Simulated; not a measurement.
CsLuS2:

```xyz
4
Lattice="1.9940 1.1512 8.0451 -1.9940 1.1512 8.0451 0.0000 -2.3025 8.0451" Properties=species:S:1:pos:R:3 pbc="T T T"
Lu    0.0000    0.0000   12.0677
Cs    0.0000    0.0000    0.0000
S     0.0000    0.0000    5.4526
S     0.0000    0.0000   18.6828
```

The cell comes from a database or a generator and needn't be the stable form of this composition.

Base run:

```yaml
Program: an electronic-structure code
Functional: LDA
Potentials_or_basis: built-in PAW
Cutoff: "420 eV (not typed: the program's choice for these potentials)"
k_mesh: 5 × 5 × 5
Occupations: fermi-dirac, width 0.05 eV
Spin: no spin polarisation
```

Its results: band gap on the k mesh 1.92 eV, indirect (least direct gap 2.43 eV); pressure -3.4 GPa; largest force 0.067 eV/Å.

Problem. After a change of settings the same cell gave: band gap on the k mesh 2.53 eV, indirect (least direct gap 3.15 eV); pressure 0.3 GPa; largest force 0.090 eV/Å. Which change was it?
A. functional from LDA to PBEsol
B. functional from LDA to r2SCAN; cutoff from 420 eV (not typed: the program's choice for these potentials) to 500 eV (not typed: the program's choice for these potentials)
C. functional from LDA to HSE06

Solution. B.

r2SCAN gives the wider gap, since meta-GGAs in the generalised Kohn-Sham scheme recover part of the derivative discontinuity.

Caveats: the k mesh misses the band edges, so the gap on the mesh is wider than the one along the path; spin-orbit coupling is left out, which moves the levels of the heavy elements; the PAW data sets come from PBE, with cores solved anew for the run's functional, which leaves a small shift of forces and pressure.

Wall-clock times with 4 atoms in the input: PBEsol band structure, 7.9 s; LDA band structure, 12 s; r2SCAN band structure, 16 s; HSE06 band structure, 16 min. They ran on 2 threads of Arm Neoverse V1. Launch command: `dft run input.yaml --threads 2 --pin off --max-ram 5632MiB --backend cpu --events-out ev --progress --plain --runs-dir out`. This isn't a like-for-like benchmark. The hosts were shared with other jobs. The program was a development build.
